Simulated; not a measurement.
Runs of the program on MnPd. It takes space group P4/mmm (No. 123, tetragonal). The conventional cell has a = 2.877 Å, b = 2.877 Å, c = 3.585 Å, α = 90.00°, β = 90.00°, γ = 90.00°. Pd (site symmetry 4/mmm) is surrounded by 8 Mn at 2.71 Å and 4 Pd at 2.88 Å. Around Mn (site symmetry 4/mmm) lie 8 Pd at 2.71 Å and 4 Mn at 2.88 Å.

| task | level | cell | smearing | gap on the mesh (eV) | pressure (GPa) | moment (μB) | relaxed volume (Å³/atom) |
| --- | --- | --- | --- | --- | --- | --- | --- |
| single point | PBE | as given | gaussian 0.023 eV | none | 3.0 | 4.36 | - |
| single point | PBE | as given | gaussian 0.014 eV | none | 3.0 | 4.36 | - |
| relaxation of cell and atoms | BLYP+D3(BJ) | relaxed | fermi-dirac 0.05 eV | none | 0.0 | 4.40 | 14.71 |
| single point | PBE | as given | gaussian 0.028 eV | none | 3.0 | 4.36 | - |
| single point | PBE | as given | gaussian 0.017 eV | none | 3.0 | 4.36 | - |
| single point | PBE | as given | gaussian 0.027 eV | none | 3.0 | 4.36 | - |
| single point | PBE | as given | gaussian 0.022 eV | none | 3.0 | 4.36 | - |
| single point | PBE | as given | gaussian 0.018 eV | none | 3.0 | 4.36 | - |
| single point | PBE | as given | gaussian 0.015 eV | none | 3.0 | 4.36 | - |
| single point | PBE | as given | gaussian 0.021 eV | none | 3.0 | 4.36 | - |
| single point | PBE | as given | gaussian 0.02 eV | none | 3.0 | 4.36 | - |
| relaxation of cell and atoms | PBE+D4 | relaxed | fermi-dirac 0.05 eV | none | 0.0 | (a) | 14.80 |

Alike in all rows: potentials or basis built-in PAW; spin collinear, ferromagnetic start; k mesh 9 × 9 × 8; cutoff (eV) 420.

Q: Fill in the values left out.

A: (a) 4.45.

Caveats: the plane-wave basis is chosen anew once the cell has moved, so the energies of steps on either side of that aren't comparable (some runs); pairwise dispersion overbinds metals, which lowers pressure and volume (some runs); the PAW data sets come from PBE, with cores solved anew for the run's functional, which leaves a small shift of forces and pressure (some runs).

A k mesh can miss the band edges, and the runs leave out spin-orbit coupling on Pd.

A gap of «none» marks a metal or a gap under the smearing width.

Wall times with 2 atoms in the input: PBE single point (10 runs), 1.7 to 2.8 s each; BLYP+D3(BJ) cell relaxation, 9.2 s; PBE+D4 cell relaxation, 11 s. They ran on 2 threads of AMD EPYC 9R45 (Zen 5) or Intel Xeon 6975P-C (Granite Rapids). Launch command: `dft run input.yaml --threads 2 --pin off --max-ram 5632MiB --backend cpu --events-out ev --progress --plain --runs-dir out`. This isn't a like-for-like benchmark. The hosts were shared, so the times are rough. The program was a development build.
